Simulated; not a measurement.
Input, command and steps of a relaxation.

```yaml
crystal:
  lattice:
    - [-1.8861519754, 1.8861519754, 6.3161875397]
    - [1.8861519754, -1.8861519754, 6.3161875397]
    - [1.8861519754, 1.8861519754, -6.3161875397]
  atoms:
    - { symbol: Sr, position: [0.64628022, 0.64628022, 0.0] }
    - { symbol: Sr, position: [0.35371978, 0.35371978, 0.0] }
    - { symbol: Cr, position: [0.0, 0.0, 0.0], spin: 1.69 }
    - { symbol: O, position: [0.84368432, 0.84368432, 0.0] }
    - { symbol: O, position: [0.15631568, 0.15631568, 0.0] }
    - { symbol: O, position: [0.5, 0.0, 0.5] }
    - { symbol: O, position: [0.0, 0.5, 0.5] }
basis:
  ecutwfc: 420
kpoints:
  mp_grid: { grid: [14, 14, 14] }
hamiltonian:
  xc: pbe
scf:
  occupations: { method: gaussian, width: 0.1 }
output:
  forces: true
  stress: true
  eigenvalues: true
  populations: true
magnetization:
  spin_polarized: true
relax:
  adjacent_minimum: "off"
  f_tol: 0.005
  max_steps: 80
  cell: { stress_tol: 0.05 }
```

```bash
dft run input.yaml --threads 2 --pin off --max-ram 5120MiB --backend cpu --events-out ev --progress --plain --runs-dir out
```

The calculation used DFT PBE, scalar-relativistic, plane waves, PAW.

Of 8 frames 7 are shown, positions in Å and forces in eV/Å; the SCF threshold varies from step to step. Steps run on the plane waves of an earlier cell, with a Pulay correction in the pressure. The basis is chosen afresh for the last frame, the zero of the energies, and at times for earlier ones too; energy and pressure step there, also at an unchanged geometry.

```xyz
7
Lattice="-1.8862 1.8862 6.3162 1.8862 -1.8862 6.3162 1.8862 1.8862 -6.3162" Properties=species:S:1:pos:R:3:forces:R:3 pbc="T T T" step=1 free_energy_over_end_meV_per_atom=3.32 pressure_GPa=3.39
Sr    0.0000    0.0000    8.1641    0.0000    0.0000   -0.0519
Sr    0.0000    0.0000    4.4683    0.0000    0.0000    0.0519
Cr    0.0000    0.0000    0.0000    0.0000    0.0000    0.0000
O     0.0000    0.0000   10.6577    0.0000    0.0000   -0.2323
O     0.0000    0.0000    1.9746    0.0000    0.0000    0.2323
O     0.0000    1.8862    0.0000    0.0000    0.0000    0.0000
O     1.8862    0.0000    0.0000    0.0000    0.0000    0.0000
7
Lattice="-1.8987 1.8987 6.3661 1.8987 -1.8987 6.3661 1.8987 1.8987 -6.3661" Properties=species:S:1:pos:R:3:forces:R:3 pbc="T T T" step=2 free_energy_over_end_meV_per_atom=1.31 pressure_GPa=0.30
Sr    0.0000    0.0000    8.2165    0.0000    0.0000    0.0424
Sr    0.0000    0.0000    4.5156    0.0000    0.0000   -0.0424
Cr    0.0000    0.0000    0.0000    0.0000    0.0000    0.0000
O     0.0000    0.0000   10.7447    0.0000    0.0000   -0.1132
O     0.0000    0.0000    1.9874    0.0000    0.0000    0.1132
O     0.0000    1.8987    0.0000    0.0000    0.0000    0.0000
O     1.8987    0.0000    0.0000    0.0000    0.0000    0.0000
7
Lattice="-1.9007 1.9007 6.3553 1.9007 -1.9007 6.3553 1.9007 1.9007 -6.3553" Properties=species:S:1:pos:R:3:forces:R:3 pbc="T T T" step=3 free_energy_over_end_meV_per_atom=1.12 pressure_GPa=0.07
Sr    0.0000    0.0000    8.2049    0.0000    0.0000    0.0266
Sr    0.0000    0.0000    4.5057    0.0000    0.0000   -0.0266
Cr    0.0000    0.0000    0.0000    0.0000    0.0000    0.0000
O     0.0000    0.0000   10.7194    0.0000    0.0000   -0.0260
O     0.0000    0.0000    1.9913    0.0000    0.0000    0.0260
O     0.0000    1.9007    0.0000    0.0000    0.0000    0.0000
O     1.9007    0.0000    0.0000    0.0000    0.0000    0.0000
7
Lattice="-1.9013 1.9013 6.3523 1.9013 -1.9013 6.3523 1.9013 1.9013 -6.3523" Properties=species:S:1:pos:R:3:forces:R:3 pbc="T T T" step=4 free_energy_over_end_meV_per_atom=1.11 pressure_GPa=-0.03
Sr    0.0000    0.0000    8.2045    0.0000    0.0000   -0.0139
Sr    0.0000    0.0000    4.5000    0.0000    0.0000    0.0139
Cr    0.0000    0.0000    0.0000    0.0000    0.0000    0.0000
O     0.0000    0.0000   10.7122    0.0000    0.0000   -0.0092
O     0.0000    0.0000    1.9923    0.0000    0.0000    0.0092
O     0.0000    1.9013    0.0000    0.0000    0.0000    0.0000
O     1.9013    0.0000    0.0000    0.0000    0.0000    0.0000
7
Lattice="-1.9011 1.9011 6.3523 1.9011 -1.9011 6.3523 1.9011 1.9011 -6.3523" Properties=species:S:1:pos:R:3:forces:R:3 pbc="T T T" step=5 free_energy_over_end_meV_per_atom=1.10 pressure_GPa=0.00
Sr    0.0000    0.0000    8.2037    0.0000    0.0000   -0.0001
Sr    0.0000    0.0000    4.5010    0.0000    0.0000    0.0001
Cr    0.0000    0.0000    0.0000    0.0000    0.0000    0.0000
O     0.0000    0.0000   10.7118    0.0000    0.0000    0.0008
O     0.0000    0.0000    1.9929    0.0000    0.0000   -0.0008
O     0.0000    1.9011    0.0000    0.0000    0.0000    0.0000
O     1.9011    0.0000    0.0000    0.0000    0.0000    0.0000
7
Lattice="-1.9011 1.9011 6.3523 1.9011 -1.9011 6.3523 1.9011 1.9011 -6.3523" Properties=species:S:1:pos:R:3:forces:R:3 pbc="T T T" step=6 free_energy_over_end_meV_per_atom=0.00 pressure_GPa=0.14
Sr    0.0000    0.0000    8.2037    0.0000    0.0000   -0.0003
Sr    0.0000    0.0000    4.5010    0.0000    0.0000    0.0003
Cr    0.0000    0.0000    0.0000    0.0000    0.0000    0.0000
O     0.0000    0.0000   10.7118    0.0000    0.0000    0.0015
O     0.0000    0.0000    1.9929    0.0000    0.0000   -0.0015
O     0.0000    1.9011    0.0000    0.0000    0.0000    0.0000
O     1.9011    0.0000    0.0000    0.0000    0.0000    0.0000
7
Lattice="-1.9019 1.9019 6.3541 1.9019 -1.9019 6.3541 1.9019 1.9019 -6.3541" Properties=species:S:1:pos:R:3:forces:R:3 pbc="T T T" step=8 free_energy_over_end_meV_per_atom=0.00 pressure_GPa=0.01
Sr    0.0000    0.0000    8.2056    0.0000    0.0000   -0.0002
Sr    0.0000    0.0000    4.5026    0.0000    0.0000    0.0002
Cr    0.0000    0.0000    0.0000    0.0000    0.0000    0.0000
O     0.0000    0.0000   10.7153    0.0000    0.0000    0.0003
O     0.0000    0.0000    1.9930    0.0000    0.0000   -0.0003
O     0.0000    1.9019    0.0000    0.0000    0.0000    0.0000
O     1.9019    0.0000    0.0000    0.0000    0.0000    0.0000
```

The run took 8.8 min on 2 threads of Arm Neoverse V1 (shared host), peak memory 1.3 GiB.

The cell holds one magnetic atom, so it can only be ferromagnetic; an antiferromagnetic order may lie lower.